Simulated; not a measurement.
From the elastic tensor of ScAl at 15 GPa (stress–strain coefficients) to moduli and sound speeds

Computed with an electronic-structure code, DFT PBE, scalar-relativistic, plane waves, PAW. Settings: 420 eV plane-wave cutoff, Γ-centred 14×14×14 mesh, Fermi-Dirac smearing of 0.15 eV. No spin polarisation.

The structure is cubic, space group Pm-3m (No. 221). The conventional cell has a = 3.219 Å, b = 3.219 Å, c = 3.219 Å, α = 90.00°, β = 90.00°, γ = 90.00°. Sc (site symmetry m-3m) is surrounded by 8 Al at 2.79 Å. Al (site symmetry m-3m) is surrounded by 8 Sc at 2.79 Å.

In a metal, frequencies and elastic constants depend on the k mesh and the smearing, soft modes and shear constants most. Other phases may be more stable at this pressure.

Relaxed-ion constants (GPa, on the Cartesian axes of the calculation):
C11 = 155.8, C12 = 118.0, C13 = 118.0, C22 = 155.8, C23 = 118.0, C33 = 155.8, C44 = 129.2, C55 = 129.2, C66 = 129.2 GPa; the others vanish.

Density 3.580 g/cm³; 2 atoms in 33.36 Å³.

The values that follow are for a polycrystal of randomly turned grains, by Hill's mean where one number stands. In a crystal this anisotropic the Voigt and Reuss bounds lie far apart, so Hill's mean and the sound speeds and Debye temperature from it are rough.

```
Bulk modulus, Voigt / Reuss / Hill          : 130.6 / 130.6 / 130.6 GPa
Shear modulus, Voigt / Reuss / Hill         : 85.1 / 38.7 / 61.9 GPa
Young's modulus                             : 160 GPa
Poisson ratio                               : 0.295
Pugh ratio B/G                              : 2.11
Universal anisotropy index                  : 5.98
Longitudinal and transverse sound speeds    : 7716 and 4158 m/s
Debye temperature from the mean sound speed : 541 K
```

Whether ScAl exists in this form wasn't checked.

Cost: 1 run of about 1 core-minutes, on Arm Neoverse V1 (shared hosts).

The cubic crystal resists volume change and shear on the cube faces well, but yields easily to tetragonal shear: C11 (155.8 GPa) lies only a little above C12 (118.0 GPa), while C44 is 129.2 GPa. The geometry of the CsCl-type lattice accounts for much of this. The Sc–Al contacts run along the body diagonals, whose lengths don't change to first order in a volume-conserving tetragonal strain, whereas the C44 shear stretches some and shortens others. Resistance to the tetragonal strain must therefore come largely from second neighbours and the band energy.

C12 lies below C44, although central forces under pressure would put it above. This points to substantial non-central forces, probably from Sc d–Al p hybridisation, and makes the Pugh ratio a poor basis for calling the compound ductile. The constants meet the cubic conditions for stability against small homogeneous strains at this pressure, though the tetragonal margin is narrow; they don't exclude a phonon instability at finite wavevector.
